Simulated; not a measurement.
**Gradients around a point defect in CsPbBr3 with Be replacing Pb**

Defect: Be replacing Pb, neutral cell, 20 atoms; a supercell of CsPbBr3 (cubic perovskite type, Pm-3m) built from a COD entry, with the ions relaxed around the defect (PBE).

Space group Im-3m (No. 229); a = 11.7400 Å.

| site | Wyckoff | site symmetry | x | y | z |
| --- | --- | --- | --- | --- | --- |
| Cs | 8c | .-3m | 0.2500 | 0.2500 | 0.2500 |
| Be | 2a | m-3m | 0.5000 | 0.5000 | 0.5000 |
| Pb | 6b | 4/mm.m | 0.5000 | 0.5000 | 0.0000 |
| Br9 | 12e | 4m.m | 0.2768 | 0.5000 | 0.5000 |
| Br10 | 12d | -4m.2 | 0.7500 | 0.0000 | 0.5000 |

One atom of each set is listed; the run and its k-mesh use a cell of 20 atoms with edges of 10.17, 10.17, 10.17 Å.

Computed with an electronic-structure code: DFT, PBE, plane waves and PAW, scalar-relativistic, 420 eV cutoff, Γ-centred 2×2×2 k-points, Fermi–Dirac smearing 0.01 eV.

Conventions: |V_zz| ≥ |V_yy| ≥ |V_xx|, η = (V_xx − V_yy)/V_zz, C_Q = eQV_zz/h.

Moments used: Q(9Be) = 52.88 mb; Q(79Br) = 308.7 mb; Q(133Cs) = -3.430 mb. A dash for C_Q marks nuclei without such a moment.

The last gradient column comes from a run on the pure host: its own cell of 5 atoms at the same lattice, PBE, 6×6×6 k-points, ions relaxed with PBE. Small differences can come from the two k-meshes.

Q: What gradients do the nuclei at and around the defect feel?

A: The run is not spin-polarised.

```csv
site,atoms alike,distance (Å),V_zz (10²¹ V/m²),η,C_Q (MHz),V_zz (η) in the pure host
Be,1,0.00,0.00,–,0,Pb 0.00
Br9,6,2.62,29.6,0.00,221,20.4 (0.00)
Cs,4,5.08,-2.58,0.00,0.214,0.00
Pb,3,5.87,19.63,0.00,–,0.00
Br10,6,6.56,20.5,0.00,153,20.4 (0.00)
```

Against the pure host, among the host's own atoms, the gradient tensor moves most on Pb at 5.87 Å, by 19.63 along its most changed direction (V_zz from 0.00 to 19.63); on Br10, the farthest listed (6.56 Å), it moves by 0.11.

The impurity has 6 Br at 2.62 Å.

The defect repeats with the cell of 20 atoms, so it feels its images. Cs, Pb and Br10 lie about as near to a second image as to the first, so V_zz and η there (zeros too) aren't those beside a lone defect. The relaxation keeps the site symmetry m-3m of the start, so the impurity can't leave its site; a start off the site could end lower. This high-symmetry form of CsPbBr3 is unstable when cold, to tilts of the octahedra. The symmetry of the cell holds that distortion back, wholly or in part, and it would change the field gradients, the more the larger the distortion. Spin–orbit coupling is left out, which by the program's warning shifts gradients at and beside Pb by some per cent, and by up to a factor of two.

Run times: of two timed runs behind this (inputs of 5 to 20 atoms), the shorter took 24 s of wall time and the longer 70 s, on one thread of Arm Neoverse N1 or Arm Neoverse V2. Launch command of the longer: `dft run input.yaml --threads 1 --pin off --max-ram 2560MiB --backend cpu --events-out ev --progress --plain --runs-dir out`. The machines were shared, so the times are rough. The program was a development build.
